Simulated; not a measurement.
# Notes on CsBrF$_{6}$

```
F Cs Br
1.0
     5.19302    0.00000    0.00000
    -0.58795    5.15963    0.00000
    -0.58795   -0.65876    5.11741
F Cs Br
6 1 1
Direct
  0.07780 0.80890 0.70420
  0.70420 0.07780 0.80890
  0.80890 0.70420 0.07780
  0.92220 0.19110 0.29580
  0.29580 0.92220 0.19110
  0.19110 0.29580 0.92220
  0.50000 0.50000 0.50000
  0.00000 0.00000 0.00000
```

The numbers come from plane-wave PAW DFT: PBE, no spin polarisation, 420 eV, 5×5×5 Γ-centred k points, fermi-dirac occupations (width 0.1 eV). Nothing was relaxed.

**Question.** What is the formation energy?

**Answer.** -1.50 eV an atom against the elements' usual phases (free molecules for gases, crystals otherwise, with no correction for O₂ or N₂), so it is bound against them; other compounds may still compete. Relaxing would lower it.

**Question.** What is the character of the valence top and the conduction bottom?

**Answer.** Within 0.7 eV of the edges, the states project mainly on F p (75 %) and Br s (21 %) below the gap and on Br p (52 %) and F p (41 %) above it.

**Question.** Which atom feels the largest force, and which way?

**Answer.** The largest is on F1 (and as large on other atoms): 1.24 eV/Å, components (0.47, -0.53, -1.02). It makes 180° with the line to a nearest neighbour, Br8 at 1.84 Å, pointing away from it.

**Question.** Metal or insulator? Give the gap.

**Answer.** The gap on the k mesh is 4.34 eV; the mesh may miss the band edges, so the true gap of this level can be smaller.

Origin: a database entry at a rescaled volume. Caveats: an odd or shifted mesh can miss the band edges, so this level's true gap may be smaller.

Timing: the run behind this (8 atoms in its input) took 74 s of wall time on one thread (processor not recorded). The program was a development build.
